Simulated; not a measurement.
# NbC (Niobocarbide): relaxation of cell and atoms with RPBE+D3(BJ)

NbC (Niobocarbide):

```xyz
2
Lattice="0.0000 2.2346 2.2346 2.2346 0.0000 2.2346 2.2346 2.2346 0.0000" Properties=species:S:1:pos:R:3 pbc="T T T"
Nb    0.0000    0.0000    0.0000
C     2.2346    2.2346    2.2346
```

| Property | Result |
| --- | --- |
| Program | unnamed code |
| Task | relaxation of cell and atoms |
| Functional | RPBE |
| Dispersion | D3(BJ) |
| Potentials or basis | built-in PAW |
| Cutoff | 420 eV (not typed: the program's choice for these potentials) |
| k mesh | 10 × 10 × 10 |
| Occupations | fermi-dirac, width 0.05 eV |
| Spin | no spin polarisation |

* Relaxed volume: 9.97 Å³/atom
* Relaxed cell: a = 3.044 Å, b = 3.044 Å, c = 3.044 Å, α = 60.00°, β = 60.00°, γ = 60.00°
* Space group after relaxing (to 0.05 Å): Fm-3m (No. 225)
* Energy gained by relaxing: 150.5 meV/atom
* Ionic steps: 8
* Pressure after relaxing: 0.0 GPa

The path:
| step | energy change (eV) | largest force (eV/Å) | volume (Å³) |
| --- | --- | --- | --- |
| 1 | 0.0000 | 0.0000 | 22.32 |
| 2 | -0.2673 | 0.0000 | 19.21 |
| 3 | -0.3021 | 0.0000 | 20.08 |
| 4 | -0.3035 | 0.0000 | 19.95 |
| 5 | -0.3035 | 0.0000 | 19.94 |
| 6 | -0.3010 | 0.0000 | 19.94 |
| 7 | -0.3010 | 0.0000 | 19.94 |
| 8 | -0.3010 | 0.0000 | 19.94 |

Final structure:
```
Nb C
1.0
     0.00000    2.15221    2.15221
     2.15221    0.00000    2.15221
     2.15221    2.15221    0.00000
Nb C
1 1
Direct
  0.00000 0.00000 0.00000
  0.50000 0.50000 0.50000
```

It took 4.4 s on 2 threads of Arm Neoverse V1 (shared host), peak memory 0.3 GiB.

Caveat: the plane-wave basis is chosen anew once the cell has moved, so the energies of steps on either side of that aren't comparable; the volume moved by -11 % from the deposited cell, more than functionals usually miss; the PAW data sets come from PBE, with cores solved anew for the run's functional, which leaves a small shift of forces and pressure.
